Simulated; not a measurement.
All numbers below come from DFT PBE, scalar-relativistic, plane waves, PAW. Settings: cutoff 420 eV, Γ-centred meshes spaced at most about 0.3 Å⁻¹, and about 0.25 Å⁻¹ or finer for metals (2π included), Gaussian smearing. No spin polarisation.

All energies are static (0 K, no zero-point motion).

Two forms of Nb2C were relaxed alike.

1.

```yaml
crystal:
  lattice:
    - [10.96503, 0.00000, 0.00000]
    - [0.00000, 3.09993, 0.00000]
    - [0.00000, 0.00000, 4.98859]
  atoms:
    - { symbol: Nb, position: [0.29613, 0.75000, 0.73692] }
    - { symbol: Nb, position: [0.70387, 0.25000, 0.26308] }
    - { symbol: Nb, position: [0.54519, 0.25000, 0.75463] }
    - { symbol: Nb, position: [0.79613, 0.75000, 0.76308] }
    - { symbol: Nb, position: [0.04519, 0.25000, 0.74537] }
    - { symbol: Nb, position: [0.45481, 0.75000, 0.24537] }
    - { symbol: Nb, position: [0.95481, 0.75000, 0.25463] }
    - { symbol: Nb, position: [0.20387, 0.25000, 0.23692] }
    - { symbol: C, position: [0.37518, 0.25000, 0.99174] }
    - { symbol: C, position: [0.62482, 0.75000, 0.00826] }
    - { symbol: C, position: [0.87518, 0.25000, 0.50826] }
    - { symbol: C, position: [0.12482, 0.75000, 0.49174] }
```

2.

```yaml
crystal:
  lattice:
    - [3.13735, 0.00000, 0.00000]
    - [-1.56868, 2.71703, 0.00000]
    - [0.00000, 0.00000, 4.98844]
  atoms:
    - { symbol: Nb, position: [0.66667, 0.33333, 0.75041] }
    - { symbol: Nb, position: [0.33333, 0.66667, 0.24959] }
    - { symbol: C, position: [0.00000, 0.00000, 0.00000] }
```

Task: Which is lower in energy, and by how much?

Result: Cell 1 is lower, by 16 meV/atom. Cell 1 has space group Pnma (No. 62), 14.1 Å³/atom and no gap on its mesh; cell 2 has the anti-cadmium iodide type, space group P-3m1 (No. 164), 14.2 Å³/atom and no gap. Counting C atoms around Nb (those within 1.25 times the shortest such distance or 1.15 times the sum of covalent radii), cell 1 and cell 2 both have Nb 3. Origin: cell 1 and cell 2, each reached from a Materials Project cell.

The k mesh leaves some 4 meV/atom of noise in the energy of each metallic cell.
